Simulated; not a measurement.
The system is Mn.

```
Mn
1.0
     2.48365    0.00000    0.00000
    -1.24182    2.15090    0.00000
     0.00000    0.00000    4.02620
Mn
2
Direct
  0.33333 0.66667 0.25000
  0.66667 0.33333 0.75000
```

This isn't the form of Mn at room conditions, which is a 58-atom cubic cell.

Base run:

| Quantity | Value |
| --- | --- |
| Program | unnamed code |
| Functional | PBEsol |
| Potentials or basis | built-in PAW |
| Cutoff | 420 eV (not typed: the program's choice for these potentials) |
| k mesh | 10 × 10 × 6 |
| Occupations | fermi-dirac, width 0.05 eV |
| Spin | collinear spin, ferromagnetic start |
| Starting moments | [1.0, 1.0] μB |
| Fixed moment | 2 μB |

Its results: pressure -4.3 GPa; site moments Mn +0.94 μB.

Question: After a change of settings the same cell gave: pressure 93.0 GPa; site moments Mn +3.65 μB. Which change was it?
A. fixed moment from 2 μB to 12 μB; moments at the start from [1.0, 1.0] to [6.0, 6.0]
B. fixed moment from 2 μB to 6 μB; moments at the start from [1.0, 1.0] to [3.0, 3.0]
C. fixed moment from 2 μB to 10 μB; moments at the start from [1.0, 1.0] to [5.0, 5.0]
D. fixed moment from 2 μB to 8 μB; moments at the start from [1.0, 1.0] to [4.0, 4.0]

Answer: D.

Caveats: the total moment is fixed, so each spin has its own Fermi level; the PAW data sets come from PBE, with cores solved anew for the run's functional, which leaves a small shift of forces and pressure; the thresholds are loose for stress; the pressure on the cell as given is tens of GPa (some runs).

Cost: 7 timed runs behind this (PBEsol single point; inputs of 2 atoms) took 2.1 to 4.3 s of wall time each (median 2.9 s), on 2 threads of Arm Neoverse V1. Launch command: `dft run input.yaml --threads 2 --pin off --max-ram 5632MiB --backend cpu --events-out ev --progress --plain --runs-dir out`. The hosts were shared with other jobs. The program was a development build.
